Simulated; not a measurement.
KH3O2: 39K NMR of the central transition

Cell: a computed structure from the Materials Project (it need not be an observed phase).

```cif
data_KH3O2
_symmetry_space_group_name_H-M 'P2_1/c'
_symmetry_Int_Tables_number 14
_cell_length_a 5.7810
_cell_length_b 5.6918
_cell_length_c 7.8753
_cell_angle_alpha 90.000
_cell_angle_beta 109.786
_cell_angle_gamma 90.000
loop_
_atom_site_label
_atom_site_type_symbol
_atom_site_symmetry_multiplicity
_atom_site_Wyckoff_symbol
_atom_site_fract_x
_atom_site_fract_y
_atom_site_fract_z
K K 4 e 0.6996 0.7551 0.4234
H5 H 4 e 0.9865 0.9755 0.2468
H9 H 4 e 0.2292 0.7106 0.1539
H13 H 4 e 0.2290 0.7031 0.4585
O17 O 4 e 0.6569 0.2439 0.9148
O18 O 4 e 0.9445 0.1416 0.2374
```

One atom of each set is listed.

All values are calculated (DFT, PBE, plane waves and PAW, scalar-relativistic, 420 eV cutoff, Γ-centred 4×4×3 k-points, Fermi–Dirac smearing 0.02 eV), not measured.

39K has I = 3/2 and Q = 60.30 mb (Pyykkö 2018); at 28.2 T its Larmor frequency is ν₀ = 56.1 MHz. Only the quadrupole interaction is simulated: positions count from each site's isotropic chemical shift, and J coupling is left out, as are shift anisotropy and dipolar coupling, which fast spinning averages.

**Question.** Simulate the second-order pattern (fast magic-angle spinning, Gaussian broadening 0.04 kHz) of site K (6 O at 2.76–2.86 Å; also 1 O at 3.22 Å).

**Answer.** The calculation gives C_Q = -1.38 MHz and η = 0.24, so ν_Q = 0.690 MHz and the centre of gravity lies at -15.4 ppm (-0.864 kHz).

offset (kHz), height and a bar:
```
   -2.244          0 
   -2.187          0 
   -2.131          5 #
   -2.075          7 ##
   -2.018          7 ##
   -1.962          8 ##
   -1.906          8 ##
   -1.849          8 ##
   -1.793          8 ##
   -1.737          8 ##
   -1.680          9 ###
   -1.624          9 ###
   -1.568          9 ###
   -1.511         15 ####
   -1.455         39 ############
   -1.399         46 ##############
   -1.342         52 ################
   -1.286         68 ####################
   -1.230         99 ##############################
   -1.174         76 #######################
   -1.117         64 ###################
   -1.061         59 ##################
   -1.005         56 #################
   -0.948         55 #################
   -0.892         55 ################
   -0.836         55 ################
   -0.779         56 #################
   -0.723         58 #################
   -0.667         61 ##################
   -0.610         66 ####################
   -0.554         74 ######################
   -0.498         96 #############################
   -0.441        100 ##############################
   -0.385         76 #######################
   -0.329         66 ####################
   -0.272         59 ##################
   -0.216         53 ################
   -0.160         15 ####
   -0.103          0 
   -0.047          0
```

The largest force is 0.4 eV/Å, so the atoms aren't at the calculated equilibrium and relaxing them would move these values.

Time and hardware: a run of the calculation behind this (24 atoms in its input) took 25 s on one thread of Intel Xeon Platinum 8375C (Ice Lake). Command: `dft run input.yaml --threads 1 --pin off --max-ram 2560MiB --backend cpu --events-out ev --progress --plain --runs-dir out`. The host was shared with other jobs. The program was a development build.
